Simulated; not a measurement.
**Os: stiffness from a series of strains**

```
CELL_PARAMETERS angstrom
0.00000 1.94500 1.94500
1.94500 0.00000 1.94500
1.94500 1.94500 0.00000
ATOMIC_POSITIONS crystal
Os 0.00000 0.00000 0.00000
```

The cell comes from COD entry 1534943, which wasn't checked; take it as a given geometry.

No spin–orbit coupling, which matters for the heavy atoms here.

Method: DFT, PBE, all-electron LAPW, scalar-relativistic.

Numerical set-up: a Γ-centred 14×14×14 k mesh, Fermi–Dirac smearing of 0.05 eV, basis error target 0.5 meV/atom, no spin polarisation.

The strain is applied along the Cartesian axes of the cell as listed (γ is the engineering shear, twice εxy = εyz = εzx). Fractional coordinates are held (clamped ions).

σ is the change of stress from the unstrained cell, whose pressure is -9.40 GPa (positive in compression); in σ tension is positive, so slopes are stress–strain coefficients at that pressure. In a metal the k mesh adds noise.

Only quantities that a quadratic follows smoothly over the whole series are listed; rougher ones are left out.

```
      γ  σxy (GPa)
-0.0300      -7.85
-0.0200      -5.13
 0.0000       0.00
 0.0100       2.57
 0.0200       5.26
 0.0300       7.97
```

Fit the series and read off the stiffness at zero strain.

Least-squares fits y = p0 + p1 x + p2 x² to the rows give σxy (GPa): p1 = 262, p2 = 90. So C44 (clamped ions) = 262 GPa.

One run, at γ = -0.0100, is withheld. Predict its row.

The fits give -2.62; the run gave -2.51.

Run times: 7 timed runs behind this needed 19 to 29 s of wall time each (median 22 s), on one thread of Intel Xeon Platinum 8488C (Sapphire Rapids), where recorded. Launch command of the longest: `dft run input.yaml --threads 1 --pin off --max-ram 3072MiB --backend cpu --events-out ev --progress --plain --runs-dir out`. Some hosts were shared with other jobs. The program was a development build.
